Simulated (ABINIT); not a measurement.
LuP:

```
Lu P
1.0
     0.00000    2.76186    2.76186
     2.76186    0.00000    2.76186
     2.76186    2.76186    0.00000
Lu P
1 1
Direct
  0.00000 0.00000 0.00000
  0.50000 0.50000 0.50000
```

The cell comes from a database or a generator and needn't be the stable form of this composition.

```yaml
Program: ABINIT 10.8.3 (patched build)
Task: single point
Functional: PBE
Potentials_or_basis: JTH PAW PBE v2.0
Cutoff: 626 eV
k_mesh: 8 × 8 × 8
Occupations: fermi-dirac, width 0.05 eV
Spin: no spin polarisation
```

On this cell: pressure 0.0 GPa; largest force zero by symmetry; band gap on the k mesh none (metal or under the smearing width).

The same run follows on a disturbed copy (atoms moved at random, drawn with an rms of 0.05 Å):

```
Lu P
1.0
     0.00000    2.76186    2.76186
     2.76186    0.00000    2.76186
     2.76186    2.76186    0.00000
Lu P
1 1
Direct
  0.98009 0.00354 0.01725
  0.48992 0.50097 0.49675
```

**Question.** What does the disturbed cell give?

**Answer.** The energy (extrapolated to zero smearing) moves by +8.1 meV/atom; pressure 0.2 GPa; largest force 0.443 eV/Å; band gap on the k mesh none (metal or under the smearing width).

Forces on the atoms (eV/Å):
```
Lu  -0.388 -0.177  0.119
P    0.388  0.177 -0.119
```

Stress tensor (GPa, compression positive):
```
 0.46 -0.08  0.06
-0.08  0.04  0.02
 0.06  0.02 -0.02
```

Run times: of two timed runs behind this (PBE single point; inputs of 2 atoms), the shorter took 48 s of wall time and the longer 6.4 min, on one thread of Arm Neoverse V1. Launch command: `abinit run.abi > log 2>&1`. The hosts were shared, so the times are rough.
